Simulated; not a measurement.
The system is CdI2.

```xyz
3
Lattice="4.2440 0.0000 0.0000 -2.1220 3.6754 0.0000 0.0000 0.0000 6.8590" Properties=species:S:1:pos:R:3 pbc="T T T"
I     2.1220    1.2251    5.1497
I     0.0000    2.4503    1.7093
Cd    0.0000    0.0000    0.0000
```

Base run:

```yaml
Program: an electronic-structure code
Functional: PBEsol
Potentials_or_basis: all-electron LAPW, scalar-relativistic
Cutoff: 196 eV (chosen from the basis error)
Basis_error_allowed: 0.002 eV/atom
k_mesh: 5 × 5 × 3
Occupations: fermi-dirac, width 0.05 eV
Spin: no spin polarisation
```

Its results: band gap on the k mesh 2.36 eV, indirect (least direct gap 2.51 eV); pressure -0.3 GPa; largest force 0.099 eV/Å.

The run is repeated on the same cell with these changes: potentials or basis from all-electron LAPW, scalar-relativistic to all-electron LAPW, relativistic spinors; spin from no spin polarisation to spin-orbit coupling, no magnetisation. What comes out?

Band gap on the k mesh 2.03 eV, indirect (least direct gap 2.21 eV); pressure -0.3 GPa; largest force 0.083 eV/Å.

Spin-orbit coupling splits the band edges, which narrows the gap.

Caveats: this functional lacks dispersion, which binds the layers, so the pressure and a relaxed spacing across them are unreliable; spin-orbit coupling is left out, which moves the levels of the heavy elements (some runs).

A k mesh can miss the band edges.

Wall-clock times with 3 atoms in the input: PBEsol band structure, 8.9 s; PBEsol band structure with spin-orbit coupling, 70 s. They ran on 2 threads of Arm Neoverse V2. Launch command: `dft run input.yaml --threads 2 --pin off --max-ram 8192MiB --backend cpu --events-out ev --progress --plain --runs-dir out`. This isn't a like-for-like benchmark. The hosts were shared, so the times are rough. The program was a development build.
